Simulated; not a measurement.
**Energy ranking of Re2W structures**

All numbers below come from DFT PBE, scalar-relativistic, plane waves, PAW. All cells share a 420 eV cutoff and Γ-centred k meshes spaced at most about 0.3 Å⁻¹ (about 0.25 or finer for metals, 2π included). No spin polarisation.

The zero of energy is the elements' standard structures at the same level; no fitted shifts are applied.

All energies are static (0 K, no zero-point motion). The comparison covers the computed candidates alone. Spin–orbit coupling, which can matter for Re and W, is left out.

Invented guesses and database cells were relaxed alike, and ends that match in structure were merged. ΔE counts from the first row. Coordination counts all near atoms (those within 1.25 times the shortest distance at each site; a plus sign parts nearer from farther groups). The ends were matched against large subsets of the Crystallography Open Database and the Materials Project, so a missing match doesn't prove that a structure is unreported.

| # | reached from | type and space group | atoms | Å³/atom | coordination | ΔE (meV/atom) | gap on mesh (eV) | in databases |
| --- | --- | --- | --- | --- | --- | --- | --- | --- |
| 1 | a Materials Project cell | hexagonal Laves (C14), P6_3/mmc (No. 194) | 12 | 15.9 | Re 6+6, W 16 | 0 | 0.00 | Materials Project |
| 2 | cubic Laves (C15) type (Fd-3m) | cubic Laves (C15), Fd-3m (No. 227) | 6 | 15.9 | Re 6+6, W 16 | 44 | 0.00 | no match |
| 3 | Ti2H type (Pn-3m) | cuprite, Pn-3m (No. 224) | 6 | 25.2 | Re 2, W 4 | 3587 | 0.00 | no match |

The lowest: Space group P6_3/mmc (No. 194), hexagonal, a = 5.127 Å, c = 8.367 Å. Re on a site of symmetry -3m has 6 Re at 2.59 Å and 6 W at 3.01 Å; Re on a site of symmetry mm2 is surrounded by 6 Re at 2.48–2.65 Å and 6 W at 2.98–3.02 Å; W is surrounded by 12 Re at 2.98–3.02 Å and 4 W at 3.06–3.17 Å. Its energy over the elements is +0.19 eV/atom. A positive value: parting into the elements would lower its energy. Materials Project cells can be hypothetical, and an observed structure of this formula, if there is one, may be missing.

```cif
data_structure
_symmetry_space_group_name_H-M 'P6_3/mmc'
_symmetry_Int_Tables_number 194
_cell_length_a 5.1265
_cell_length_b 5.1265
_cell_length_c 8.3674
_cell_angle_alpha 90.000
_cell_angle_beta 90.000
_cell_angle_gamma 120.000
_cell_volume 190.44
loop_
_atom_site_label
_atom_site_type_symbol
_atom_site_symmetry_multiplicity
_atom_site_Wyckoff_symbol
_atom_site_fract_x
_atom_site_fract_y
_atom_site_fract_z
_atom_site_occupancy
Re1 Re 2 a 0.00000 0.00000 0.00000 1
Re2 Re 6 h 0.17213 0.34427 0.75000 1
W1 W 4 f 0.66667 0.33333 0.93267 1
```

The second: Space group Fd-3m (No. 227), cubic, a = 7.251 Å. Re has 6 Re at 2.56 Å and 6 W at 3.01 Å; W is surrounded by 12 Re at 3.01 Å and 4 W at 3.14 Å. Counting all near atoms, the first and the second both have Re 6+6, W 16. Cells relaxed within their symmetry can be saddle points. Some candidate types were left out of the draw beforehand, so a known form may be missing.
